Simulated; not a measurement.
Runs of the program on MgTe. The structure is hexagonal, space group P6_3/mmc (No. 194). Conventional cell: a = 4.214 Å, b = 4.214 Å, c = 6.862 Å, α = 90.00°, β = 90.00°, γ = 120.00°. Te (site symmetry -6m2) is surrounded by 6 Mg at 2.98 Å. Mg (site symmetry -3m) has 6 Te at 2.98 Å as nearest neighbours. The cell comes from a database or a generator and needn't be the stable form of this composition.

| task | level | k mesh | cutoff (eV) | smearing | points for each segment of the path | gap on the mesh (eV) | V0 of scaled cells (Å³/atom) | B0 (GPa) |
| --- | --- | --- | --- | --- | --- | --- | --- | --- |
| band structure | r2SCAN | 7 × 7 × 4 | 500 | fermi-dirac 0.05 eV | 14 | (b) | - | - |
| phonons | PBE | 6 × 6 × 4 | 420 | fixed | - | 0.85 | - | - |
| equation of state | LDA | 7 × 7 × 4 | 420 | fermi-dirac 0.05 eV | - | - | 24.99 | 53 |
| equation of state | PBEsol | 7 × 7 × 4 | 420 | fermi-dirac 0.05 eV | - | - | (a) | 50 |
| Born charges and dielectric tensor | PBE | 6 × 6 × 4 | 420 | fixed | - | 0.85 | - | - |

Alike in all rows: potentials or basis built-in PAW; no spin polarisation; cell as given.

**Question.** Estimate the missing entries.

**Answer.** (a) 25.77; (b) 1.61.

Caveats: spin-orbit coupling is left out, which moves the levels of the heavy elements (some runs); the cell was scaled at fixed shape and fractional positions, which overstates the stiffness of a crystal with free parameters, most of all of layers and chains (some runs); the k mesh misses the band edges, so the gap on the mesh is wider than the one along the path (some runs); the PAW data sets come from PBE, with cores solved anew for the run's functional, which leaves a small shift of forces and pressure (some runs).

A k mesh can miss the band edges, and the runs leave out spin-orbit coupling on Te.

Run times: 5 timed runs behind this took 19 s to 2.3 min of wall time each (median 31 s), on one thread of Intel Xeon at 2.3 GHz. Among them: LDA equation of state (4 atoms), 19 s; PBEsol equation of state (4 atoms), 19 s; r2SCAN band structure (4 atoms), 31 s; PBE phonon run, 2.3 min. Launch command of the longest: `dft run input.yaml --threads 1 --pin off --max-ram 3584MiB --backend cpu --events-out ev --progress --plain --runs-dir out`. The times give a sense of scale, and aren't a controlled comparison. The hosts were shared, so the times are rough. The program was a development build.
